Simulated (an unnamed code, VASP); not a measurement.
## LuH2: VASP beside the unnamed code

```
Lu H
1.0
     0.00000    2.48249    2.48249
     2.48249    0.00000    2.48249
     2.48249    2.48249    0.00000
Lu H
1 2
Direct
  0.00000 0.00000 0.00000
  0.75000 0.75000 0.75000
  0.25000 0.25000 0.25000
```

Change from the starting cell: volume scaled by 0.96.

Alike in both runs: task single point; functional PBEsol; k mesh 9 × 9 × 9; occupations fermi-dirac, width 0.05 eV; no spin polarisation.

```csv
,VASP,unnamed code
version,VASP 6.6.1,unnamed code
potentials or method,"VASP PAW PBE potentials, release 64 (Lu, H), cutoff 520 eV","all-electron LAPW, scalar-relativistic"
```

```csv
,VASP,unnamed code,unnamed code less VASP
gap on the k mesh at the Fermi level (eV),none,none,-
pressure (GPa),0.0,-0.4,-0.39
```

A gap of «none» marks a metal or a gap that the smearing closes. The unnamed code ran all-electron here, so the differences hold the error of VASP's frozen core and of both bases.

Caveats: the PAW data sets were made with another functional, which shifts forces and pressure a little (VASP). The runs have no spin-orbit coupling, so splittings on Lu are missing.

Run times:

|  | VASP | unnamed code |
| --- | --- | --- |
| wall time | not given | 3.5 s |
| run on | 1 core | 2 threads |
| processor | Intel Xeon Platinum 8488C (Sapphire Rapids) | Arm Neoverse V2 |
| launch command | `mpirun -np 1 vasp_std > vasp.out` | `dft run input.yaml --threads 2 --pin off --max-ram 8192MiB --backend cpu --events-out ev --progress --plain --runs-dir out` |

Each run was timed once on a host shared with other jobs, which can slow it. A run may also have computed things that aren't shown. The unnamed code was a development build. These times show the scale of the cost.
